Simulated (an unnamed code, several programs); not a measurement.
SrO (P6_3/mmc) from a database of computed structures, relaxed with r2SCAN in the unnamed code (plane waves, PAW): space group P6_3/mmc (No. 194), hexagonal; conventional cell a = 3.547 Å, c = 6.208 Å, 16.91 Å³ an atom. Sr is surrounded by 6 O at 2.57 Å; O is surrounded by 6 Sr at 2.57 Å. The cell was then scaled with its shape and fractional coordinates held, which makes it stiffer than a relaxed compression. Calculated for a static, non-magnetic cell.

```
V (Å³/atom)  E (meV/atom)
     15.897         19.24
     16.912          0.00
     17.420          4.07
     17.927         15.49
```

Q: Pass a cubic E = c₀ + c₁u + c₂u² + c₃u³, with u = V − 17.039 Å³, through these points.

A: c₀ = 0.25, c₁ = +4.083, c₂ = 16.216, c₃ = -1.6790 (meV and Å³).

Q: Where is the minimum, and what bulk modulus follows?

A: dE/du = 0 at u = -0.124, so V₀ = 16.92 Å³. B = V₀ d²E/dV² = 16.92 × (2c₂ + 6c₃u) = 16.92 × 33.676 = 570 meV/Å³, and 1 meV/Å³ is 0.16022 GPa: 91 GPa. A third-order Birch-Murnaghan fit to all five points gives 16.91 Å³ and 91 GPa.

Q: Predict the energy and the pressure at the withheld volume, 16.405 Å³.

A: With u = -0.634: E ≈ 4.61 meV and P = −dE/dV ≈ +2.96 GPa. The run gives 4.56 meV and, from its stress, +2.95 GPa.

Cost: 5 of the runs behind this (r2SCAN single point; inputs of 4 atoms) took 6.3 to 6.9 s of wall time each (median 6.4 s), on 2 threads of Arm Neoverse N1. Launch command: `dft run input.yaml --threads 2 --pin off --max-ram 2764MiB --backend cpu --events-out ev --progress --plain --runs-dir out`. The hosts were shared with other jobs. The unnamed code was a development build.
